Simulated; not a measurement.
## AlAs: energy along a strain

AlAs, Fm-3m, a = 5.305 Å. This isn't the usual stable structure of the compound. The program: PBE, PAW, 420 eV, Γ-centred 20×20×20 mesh on 2 atoms, Gaussian smearing 0.15 eV; no spin polarisation. Cell vectors (Å): 0.000 2.652 2.652; 2.652 0.000 2.652; 2.652 2.652 0.000. The cell is strained by x per cent times the pattern (0 0 0 0 0 1) in the order xx yy zz yz xz xy (engineering shears), with fractional coordinates held. y is the free energy over the start, V0 = 18.658 Å³/atom. Symmetry makes y even in x.

| x (%) | y (meV/atom) |
| --- | --- |
| -2.00 | 0.61 |
| -1.00 | 0.15 |
| 0.00 | 0.00 |
| 0.25 | 0.01 |
| 0.50 | 0.04 |
| 0.75 | 0.09 |
| 1.25 | ? |
| 1.50 | 0.34 |
| 1.75 | 0.46 |

Problem. Fit y = c2 x² + c4 x⁴ to the other rows, get the stiffness along the pattern, and predict the missing energy.

Solution. Least squares on the rows shown. y = 0.1501 x² + 0.0004714 x⁴. The clamped-ion stiffness p·C·p = 2 × 1.501 eV × 160.2 / 18.658 Å³ = 26 GPa, which is C66 in these axes (C44 of the cubic crystal). With a term in x⁶ added, the coefficient of x² becomes 0.1582, 5 % more, which shows how far this figure hangs on the form. At x = 1.25 the fit asked for gives 0.24 meV/atom. The run gave 0.24 meV/atom, the same to the digits shown.

Cost: 9 runs of about 4.9 core-minutes in all, on Arm Neoverse V1 (shared hosts).